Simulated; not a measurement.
TaC:

```xyz
2
Lattice="0.0000 2.2230 2.2230 2.2230 0.0000 2.2230 2.2230 2.2230 0.0000" Properties=species:S:1:pos:R:3 pbc="T T T"
Ta    0.0000    0.0000    0.0000
C     2.2230    2.2230    2.2230
```

Program: an electronic-structure code. Alike in all runs: cell as given. Hardware: 1 thread of Arm Neoverse V2 (shared host).

Order these runs on this cell by their wall time, lowest first.
A. task single point; level PBE; potentials or basis all-electron LAPW, scalar-relativistic; spin off; k mesh 7 × 7 × 7; cutoff (eV) 288; smearing fermi-dirac 0.06 eV; basis error allowed 0.003 eV/atom
B. task band structure; level LDA; potentials or basis all-electron LAPW, relativistic spinors; spin SOC, no magnetisation; k mesh 7 × 7 × 7; cutoff (eV) 331; smearing fermi-dirac 0.05 eV; basis error allowed 0.001 eV/atom
C. task single point; level PBE; potentials or basis all-electron LAPW, scalar-relativistic; spin off; k mesh 10 × 10 × 10; cutoff (eV) 330; smearing gaussian 0.027 eV; basis error allowed 0.001 eV/atom

A (4.4 s), C (9.3 s), B (78 s).

Caveats: the k mesh is thin for a metal, which can move the energy by tens of meV per atom (some runs).
